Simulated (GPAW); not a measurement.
Runs of GPAW 26.7.0 on ZrS2. The structure is trigonal, space group P-3m1 (No. 164). The conventional cell has a = 3.691 Å, b = 3.691 Å, c = 6.041 Å, α = 90.00°, β = 90.00°, γ = 120.00°. Around Zr (site symmetry -3m) lie 6 S at 2.57 Å. S (site symmetry 3m) has 3 Zr at 2.57 Å as nearest neighbours. The cell is a database's computed one.

```csv
task,level,potentials or basis,spin,cell,k mesh,optimizer,fmax,max steps,target pressure,band path,gap on the mesh (eV),pressure (GPa),largest force (eV/Å)
relaxation of cell and atoms,PBE+D3,"GPAW PAW data sets (gpaw-data 1.2.1), pw",off,relaxed to -1 GPa,6 × 6 × 3,BFGS,0.05 eV/Å,60,-1 GPa,-,(a),-1.1,0.05
band structure,SOGGA,"PAW data sets generated in the run's folder for this functional, pw","SOC, no magnetisation",as given,6 × 6 × 3,-,-,-,-,"GMKGALHA,LM,KH",1.03,-2.9,(b)
band structure,LDA,"the program's PAW data sets (release 1.2.1) made for this functional, pw","SOC, no magnetisation",as given,6 × 6 × 3,-,-,-,-,"GMKGALHA,LM,KH",0.99,-4.9,0.35
relaxation of cell and atoms,RPBE+D4,"the program's PAW data sets (release 1.2.1) made for this functional, pw",off,relaxed,8 × 8 × 5,BFGS,0.02 eV/Å,100,-,-,0.70,0.0,-
```

Alike in all rows: cutoff (eV) 600; smearing fermi-dirac 0.05 eV.

Q: Estimate the missing entries.

A: (a) 1.13; (b) 0.19.

Caveats: the real-space grid changes only in steps as the cell moves (some runs); an odd mesh through Γ misses points on the zone boundary, where band edges often lie (some runs); spin-orbit coupling was added after a scalar SCF, so levels and gaps hold it while energy, forces, pressure and moments don't (some runs); this program's spin-orbit splittings come out too wide for heavy elements (some runs); the mesh misses the band edges, which the band path finds closer together (some runs); the relaxation stopped at its first step, so nothing moved (some runs).

A k mesh can miss the band edges, and rows without SOC leave out spin-orbit coupling on Zr.

Wall times with 3 atoms in the input: PBE+D3 cell relaxation, 16 s; LDA band structure, 70 s; SOGGA band structure, 73 s; RPBE+D4 cell relaxation, 18 min. They ran on one thread of Arm Neoverse V1 or Arm Neoverse V2. Each time covers all that its run computed. The hosts were shared, so the times are rough.
